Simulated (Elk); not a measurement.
## WC: equation of state with PBEsol

The system is WC.

```
W C
1.0
     0.00000    2.19268    2.19268
     2.19268    0.00000    2.19268
     2.19268    2.19268    0.00000
W C
1 1
Direct
  0.00000 0.00000 0.00000
  0.50000 0.50000 0.50000
```

Measurements of this composition are mostly on another form, of space group No. 187.

- Program: Elk 11.2.3 (patched build)
- Task: equation of state
- Functional: PBEsol
- Potentials or basis: APW+lo converged
- rgkmax: 10
- k mesh: 10 × 10 × 10
- Occupations: fermi-dirac, width 0.05 eV
- Spin: no spin polarisation
- Muffin-tin radii: C 1.51, W 2.36 bohr
- gmaxvr: 20
- lmaxapw: 10
- lmaxo: 8
- nrmtscf: 1.5
- nxlo: 2
- lorbcnd: yes
- nempty: 8
- epspot: 1e-06
- epsengy: 1e-05
- maxscl: 120
- tforce: yes

- Equilibrium volume: 10.25 Å³/atom
- Bulk modulus: 389 GPa
- Pressure derivative of the bulk modulus: 4.3

Energy against volume, from the lowest point:
```tsv
volume (Å³/atom)	energy (meV/atom)
9.910	14.28
10.120	1.49
10.331	0.00
10.542	8.61
10.753	26.31
10.964	52.15
11.175	85.29
```

All runs of the series together: 7.2 min on 2 threads of Arm Neoverse V1, on a shared host.

The run has no spin-orbit coupling, so splittings on W are missing.
